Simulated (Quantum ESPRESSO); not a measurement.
A run of Quantum ESPRESSO 7.5:

File pw.in:

```
&CONTROL
  calculation = 'scf'
  prefix = 'pwscf'
  outdir = './tmp'
  pseudo_dir = './pseudo'
  tprnfor = .true.
  tstress = .true.
  disk_io = 'nowf'
/
&SYSTEM
  ibrav = 0
  nat = 6
  ntyp = 3
  ecutwfc = 55
  ecutrho = 440
  nbnd = 42
  occupations = 'smearing'
  smearing = 'fd'
  degauss = 0.00367493
  nspin = 2
  starting_magnetization(1) = 0
  starting_magnetization(2) = 0.2619
  starting_magnetization(3) = 0
/
&ELECTRONS
  conv_thr = 1.2d-09
  electron_maxstep = 120
  mixing_beta = 0.3
/
ATOMIC_SPECIES
Ta   180.9479 Ta_pbe_v1.uspp.F.UPF
Ho   164.9303 Ho.paw.z_21.atompaw.wentzcovitch.v1.2.upf
O     15.9990 O.pbe-n-kjpaw_psl.0.1.UPF
CELL_PARAMETERS angstrom
   3.5911180000    0.0000000000    0.0000000000
   0.0000000000    3.5911180000    0.0000000000
   0.0000000000    0.0000000000    5.2584640000
ATOMIC_POSITIONS crystal
Ta     0.5000000000    0.5000000000    0.0000000000
Ho     0.0000000000    0.0000000000    0.5000000000
O      0.5000000000    0.0000000000    0.2266440000
O      0.0000000000    0.5000000000    0.7733560000
O      0.0000000000    0.5000000000    0.2266440000
O      0.5000000000    0.0000000000    0.7733560000
K_POINTS automatic
7 7 5 0 0 0
```

Potentials or basis: SSSP 1.3 efficiency PBE.

The run is started by

```console
$ OMP_NUM_THREADS=1 pw.x -in pw.in > pw.out
```

Hardware: 1 thread of Arm Neoverse V2 (shared host).

How long does it take, and how much memory?

It took 4.1 min on 1 thread of Arm Neoverse V2 (shared host), peak memory 0.84 GiB. Counts: scf iterations 15, k pools 1, bands 42, k points 30, g dense 71379.
